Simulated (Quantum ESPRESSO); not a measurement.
Crystal: AgI.

```xyz
2
Lattice="0.0000 3.2365 3.2365 3.2365 0.0000 3.2365 3.2365 3.2365 0.0000" Properties=species:S:1:pos:R:3 pbc="T T T"
I     4.8548    4.8548    4.8548
Ag    0.0000    0.0000    0.0000
```

Measurements of this composition are mostly on another form, of space group No. 229.

Base run:

* Program: Quantum ESPRESSO 7.5
* Functional: PBE
* Potentials or basis: PseudoDojo 0.4.1 SR PBE standard
* Cutoff: 1116 eV
* Density cutoff: 4463 eV
* k mesh: 7 × 7 × 7
* Occupations: fermi-dirac, width 0.05 eV
* Spin: no spin polarisation

Its results: band gap on the k mesh 1.34 eV, direct; pressure 2.2 GPa.

Question: The run is repeated on the same cell with these changes: potentials or basis from PseudoDojo 0.4.1 SR PBE standard to PseudoDojo 0.4 FR PBE standard; spin from no spin polarisation to spin-orbit coupling, no magnetisation. What comes out?

Answer: Band gap on the k mesh 1.11 eV, direct; pressure 2.3 GPa.

Spin-orbit coupling splits the band edges, which narrows the gap.

Caveats: spin-orbit coupling is left out, which moves the levels of the heavy elements (some runs).

Wall time of the runs with 2 atoms in the input: PBE band structure, 1.9 min; PBE band structure with spin-orbit coupling, 9.3 min. They ran on one thread of Arm Neoverse V1. Each time covers all that its run computed. The hosts were shared with other jobs.
